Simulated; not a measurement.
Sn:

```xyz
1
Lattice="-2.0292 2.0292 1.6608 2.0292 -2.0292 1.6608 2.0292 2.0292 -1.6608" Properties=species:S:1:pos:R:3 pbc="T T T"
Sn    0.0000    0.0000    0.0000
```

This isn't the form of Sn at room conditions, which is tetragonal (white tin).

| Item | Value |
| --- | --- |
| Program | unnamed code |
| Task | relaxation of cell and atoms |
| Functional | HF |
| Potentials or basis | built-in PAW |
| Cutoff | 420 eV (not typed: the program's choice for these potentials) |
| k mesh | 5 × 5 × 5 |
| Occupations | fermi-dirac, width 0.05 eV |
| Spin | no spin polarisation |

At the start: volume 27.35 Å³/atom.

How do energy, volume and symmetry change on relaxing?

It ends after 6 steps and the volume is 31.57 Å³/atom (+15.4 %); space group I4/mmm (No. 139, to 0.05 Å).

The path:
| step | energy change (eV) | largest force (eV/Å) | volume (Å³) |
| --- | --- | --- | --- |
| 1 | 0.0000 | 0.0000 | 27.35 |
| 2 | -0.0898 | 0.0000 | 30.01 |
| 3 | -0.0998 | 0.0000 | 31.25 |
| 4 | -0.1003 | 0.0000 | 31.46 |
| 5 | -0.1004 | 0.0000 | 31.57 |
| 6 | -0.1021 | 0.0000 | 31.57 |

Final structure:
```
CELL_PARAMETERS angstrom
-2.10495 2.10495 1.78103
2.10495 -2.10495 1.78103
2.10495 2.10495 -1.78103
ATOMIC_POSITIONS crystal
Sn 0.00000 0.00000 0.00000
```

Caveat: the k mesh is coarse (spacing up to 0.49 Å⁻¹), so the values aren't converged, least of all with exact exchange; the volume moved by over 15 %; the plane-wave basis is chosen anew once the cell has moved, so the energies of steps on either side of that aren't comparable; the PAW data sets come from PBE, with cores solved anew for the run's functional, which leaves a small shift of forces and pressure.

A run of the HF cell relaxation behind this took 66 s (wall time) on 2 threads of Intel Xeon Platinum 8259CL (Skylake/Cascade Lake), with a peak memory of 0.69 GiB. Launch command: `dft run input.yaml --threads 2 --pin off --max-ram 5632MiB --backend cpu --events-out ev --progress --plain --runs-dir out`. The host was shared with other jobs. The program was a development build.
